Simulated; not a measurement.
Input for the program (plane-wave DFT, PAW):

```yaml
crystal:
  lattice:
    - [2.360541, -4.03615, 0.0]
    - [2.360541, 4.03615, 0.0]
    - [0.0, 0.0, 7.636903]
  atoms:
    - { symbol: Cd, position: [0.848473, 0.151527, 0.999827] }
    - { symbol: Cd, position: [0.151527, 0.848473, 0.499827] }
    - { symbol: Te, position: [0.18219, 0.81781, 0.875173] }
    - { symbol: Te, position: [0.81781, 0.18219, 0.375173] }
basis:
  ecutwfc: 420
kpoints:
  mp_grid: { grid: [4, 4, 4] }
hamiltonian:
  xc: pbe
scf:
  occupations: { method: gaussian, width: 0.1 }
output:
  forces: true
  stress: true
  eigenvalues: true
```

Run as
```bash
dft run input.yaml --threads 1 --pin off --max-ram 2560MiB --backend cpu --events-out ev --progress --plain --runs-dir out
```

Computed with DFT PBE, scalar-relativistic, plane waves, PAW.

Part of what the program printed, abridged:

```
Pseudopotentials: kind: paw
Pseudopotential: Cd, paw, valence charge 20, recommended cutoff 420 eV (normal)
Pseudopotential: Te, paw, valence charge 16, recommended cutoff 420 eV (normal)
Functional definition: PBE
Crystal: 4 atoms, lattice volume = 145.521 Å³
Basis set: ecut = 420 eV, 2819 PW (Γ), exchange–correlation on 64×64×108 points (8 copies of the dense FFT grid, shifted against one another)
Bands: 44, of which v1, the nominal top of the filled ones, is band 36 counted from 1 (35 counted from 0)
Symmetry: 4 space group operations
Space group: Cmc21 (ITA 36), of the structure as read, at distance tolerance 5.3e-5 Å
k-points: 21 of 64 (time reversal used)
Initial density: superposition of atomic densities (neutral atoms: chi_scale 0, normalization atom), corrected by the library's trained network
Initial wavefunctions: pseudopotential atomic-orbital guess
Functional: x = pbe(κ = 0.804, μ = 0.21951497), c = pbe(β = 0.06672455)
SCF iter   1: F=—  HF=-30470.598817 eV  |F-HF|=—  |Δ(HF+E_count)|=         —  Δρ=9.70e-4  dr2=3.02e-3  ethr=1.77e-3  ⟨swp⟩=8.1  Hψ=3818  notcnv=0
SCF iter   2: F=—  HF=-30470.599201 eV  |F-HF|=—  |Δ(HF+E_count)|=   3.84e-4  Δρ=6.48e-4  dr2=1.28e-3  ethr=4.20e-6  ⟨swp⟩=3.1  Hψ=1800  notcnv=0
SCF iter   3: F=—  HF=-30470.599151 eV  |F-HF|=—  |Δ(HF+E_count)|=   4.98e-5  Δρ=3.60e-4  dr2=1.54e-4  ethr=1.78e-6  ⟨swp⟩=2.0  Hψ=1247  notcnv=0
automatic band count: iteration 3 solves 43 bands in place of 44: the levels show a gap, and the empty bands left out lie too high to hold charge; the band table lists the bands solved (type scf.n_extra_bands for more)
SCF iter   4: F=—  HF=-30470.599105 eV  |F-HF|=—  |Δ(HF+E_count)|=   4.65e-5  Δρ=1.03e-4  dr2=2.29e-5  ethr=2.14e-7  ⟨swp⟩=2.0  Hψ=1565  notcnv=0
SCF iter   5: F=—  HF=-30470.599094 eV  |F-HF|=—  |Δ(HF+E_count)|=   1.07e-5  Δρ=4.71e-5  dr2=4.12e-6  ethr=3.18e-8  ⟨swp⟩=2.0  Hψ=1063  notcnv=0
SCF iter   6: F=—  HF=-30470.599099 eV  |F-HF|=—  |Δ(HF+E_count)|=   5.12e-6  Δρ=1.45e-5  dr2=6.27e-7  ethr=5.72e-9  ⟨swp⟩=2.0  Hψ=1247  notcnv=0
SCF iter   7: F=-30470.599100 eV  HF=-30470.599100 eV  |F-HF|=3.15e-8  |Δ(HF+E_count)|=   3.90e-7  Δρ=3.79e-6  dr2=2.37e-8  ethr=1.39e-10  ⟨swp⟩=7.6  Hψ=4108  notcnv=0
SCF 1 converged in 7 iterations: F = -30470.599100 eV  dr2 = 2.37e-8
SCF converged after 7 iterations
Free energy (F): -30470.599100 eV
Harris-Foulkes:  -30470.599100 eV  (|F-HF|=3.15e-8)
Internal energy: -30470.599100 eV  (E = F + TS)
E sigma→0 (E₀):  -30470.599100 eV
Entropy (-TS):    0.000000 eV ( 0.000 meV/atom)
Fermi energy:    6.879751 eV
--- Per-component energies (eV) ---
  E_band       = -1632.531370
  E_kinetic    = 1369.110853
  E_local      = -11142.869927  (includes V_loc(G=0)·N_el)
  E_nonlocal   = -553.340558
  E_hartree    = 5593.251212
  E_xc         = -600.816044
  E_vxc        = -649.835422  (∫ρ·V_xc dr)
  E_paw        = -17492.267846  (= ΣΔE_a)
  E_vpaw       = -1842.101299  (= ΣTr[D̂ρ^β])
  E_aug_tail   = -0.000308  (compensation charges beyond the density's cutoff)
  E_ewald      = -7643.666481
  E_smearing   =  0.000000  (= −TS)
--- Forces (eV/Å), atoms counted from 1 ---
  atom   1  Cd     0.00000000     0.02790623     0.02754005
  atom   2  Cd     0.00000000    -0.02790623     0.02754005
  atom   3  Te     0.00000000     0.05712714    -0.02755368
  atom   4  Te     0.00000000    -0.05712714    -0.02755368
--- Stress (GPa, compression-positive) ---
        0.012253       0.000000       0.000000
        0.000000      -0.099410       0.000000
        0.000000       0.000000      -0.138646
  P = ⅓ Tr σ = -0.0753 GPa (-0.753 kbar)
--- Band table (eV; the first three rows and the last of 21) ---
  k-point 0: bands = ["-95.4254", "-95.4254", "-56.4914", "-56.4914", "-56.4889", "-56.4889", "-56.4835", "-56.4835", "-29.3031", "-29.3031", "-29.2990", "-29.2988", "-29.2973", "-29.2971", "-29.2932", "-29.2932", "-29.2893", "-29.2890", "-4.2470", "-3.8989", "-1.5239", "-1.5218", "-1.5072", "-1.4798", "-1.4676", "-1.3273", "-1.3208", "-1.3035", "-1.2897", "-1.0044", "2.5248", "5.8332", "5.8893", "6.5442", "6.5456", "6.5785", "7.1779", "8.1279", "10.9866", "11.2973", "11.4005", "12.1709", "12.3318"]
  k-point 1: bands = ["-95.4254", "-95.4254", "-56.4914", "-56.4914", "-56.4889", "-56.4889", "-56.4835", "-56.4835", "-29.3031", "-29.3031", "-29.2990", "-29.2989", "-29.2973", "-29.2972", "-29.2932", "-29.2932", "-29.2892", "-29.2890", "-4.1944", "-3.9473", "-1.5151", "-1.5046", "-1.4943", "-1.4853", "-1.4666", "-1.3220", "-1.3170", "-1.3047", "-1.2945", "-1.1336", "2.9570", "5.3650", "5.9285", "5.9871", "6.4426", "6.4522", "8.1369", "8.2448", "11.1367", "11.1662", "11.3497", "11.9612", "12.0514"]
  k-point 2: bands = ["-95.4254", "-95.4254", "-56.4914", "-56.4914", "-56.4889", "-56.4889", "-56.4835", "-56.4835", "-29.3031", "-29.3031", "-29.2989", "-29.2989", "-29.2972", "-29.2972", "-29.2932", "-29.2932", "-29.2891", "-29.2891", "-4.0688", "-4.0688", "-1.4987", "-1.4987", "-1.4963", "-1.4963", "-1.3518", "-1.3518", "-1.3095", "-1.3095", "-1.3040", "-1.3040", "4.0177", "4.0177", "6.1752", "6.1752", "6.2061", "6.2061", "8.4712", "8.4712", "11.4904", "11.4904", "11.5386", "11.5386", "11.8608"]
  k-point 20: bands = ["-95.4254", "-95.4254", "-56.4914", "-56.4914", "-56.4889", "-56.4889", "-56.4836", "-56.4836", "-29.3029", "-29.3029", "-29.2988", "-29.2988", "-29.2973", "-29.2973", "-29.2934", "-29.2934", "-29.2889", "-29.2889", "-3.8459", "-3.8459", "-1.4463", "-1.4463", "-1.4275", "-1.4275", "-1.3375", "-1.3375", "-1.2979", "-1.2979", "-0.9574", "-0.9574", "2.5955", "2.5955", "5.2487", "5.2487", "5.3072", "5.3072", "8.9258", "8.9258", "10.4032", "10.4032", "13.1796", "13.1796", "13.5232"]
```

Self-consistency was reached.

It took 11 s on 1 thread of Intel(R) Xeon(R) Platinum 8375C CPU @ 2.90GHz (Ice Lake) (shared host), peak memory 0.45 GiB.

The k mesh is coarse.